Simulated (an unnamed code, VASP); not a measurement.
One calculation of AlP, two programs

Contents of INCAR:

```
SYSTEM = AlP
  PREC = Accurate
  ENCUT = 520
  EDIFF = 1E-7
  ISMEAR = -1
  SIGMA = 0.05
  LREAL = .False.
  LASPH = .True.
  NELM = 80
  ALGO = Normal
  ISIF = 2
  LWAVE = .False.
  LCHARG = .False.
  GGA = PE
  NBANDS = 16
```

Contents of KPOINTS:

```
regular mesh
0
Gamma
  8 8 4
  0 0 0
```

Contents of POSCAR:

```
AlP
1.0
    3.7846140713      0.0000000000      0.0000000000
   -1.8923070357      3.2775719293      0.0000000000
    0.0000000000      0.0000000000      6.2119896189
P Al
2 2
Direct
    0.6666666667      0.3333333333      0.8749310000
    0.3333333333      0.6666666667      0.3749310000
    0.6666666667      0.3333333333      0.5000690000
    0.3333333333      0.6666666667      0.0000690000
```

The input input.yaml:

```yaml
crystal:
  lattice:
    - [3.7846140713, 0.0, 0.0]
    - [-1.8923070357, 3.2775719293, 0.0]
    - [0.0, 0.0, 6.2119896189]
  atoms:
    - { symbol: P, position: [0.6666666667, 0.3333333333, 0.874931] }
    - { symbol: P, position: [0.3333333333, 0.6666666667, 0.374931] }
    - { symbol: Al, position: [0.6666666667, 0.3333333333, 0.500069] }
    - { symbol: Al, position: [0.3333333333, 0.6666666667, 6.9e-05] }
hamiltonian:
  xc: pbe
  pseudopotentials: { kind: paw }
kpoints:
  mp_grid: { grid: [8, 8, 4] }
scf:
  occupations: { method: fermi_dirac, width: 0.05 }
output:
  forces: true
  stress: true
  eigenvalues: true
  write_density: true
  write_potential: true
  elf: true
  volumetric_format: npy
```

Change from the starting cell: volume scaled by 0.94.

Alike in both runs: task single point; functional PBE; k mesh 8 × 8 × 4; occupations fermi-dirac, width 0.05 eV; no spin polarisation.

|  | VASP | unnamed code |
| --- | --- | --- |
| version | VASP 6.6.1 | unnamed code |
| potentials or method | VASP PAW PBE potentials, release 64 (P, Al) | unnamed-code PAW |
| plane-wave cutoff (eV) | 520 | 420 |
| valence electrons in the cell | 16 | 16 |

The unnamed code gave:

| Item | Value |
| --- | --- |
| gap on the k mesh at the Fermi level (eV) | 1.88 |
| least direct gap on the mesh (eV) | 2.61 |
| pressure (GPa) | 7.9 |
| rms of the force components (eV/Å) | 0.007 |

Question: What did VASP give for the same quantities?

Answer: gap on the k mesh at the Fermi level (eV): 1.88; least direct gap on the mesh (eV): 2.61; pressure (GPa): 7.8; rms of the force components (eV/Å): 0.007.

Atom by atom the forces differ by 0.000 eV/Å (rms over components).

A k mesh can miss the band edges.

Time and hardware:

- unnamed code: 2.5 s of wall time on 2 threads of an Intel Xeon at 2.7 GHz, started by `dft run input.yaml --threads 2 --pin off --max-ram 5120MiB --backend cpu --events-out ev --progress --plain --runs-dir out`.

Each time is that of a single run on a host shared with other jobs, which can slow it. A time includes anything else that the run computed. The unnamed code was a development build.
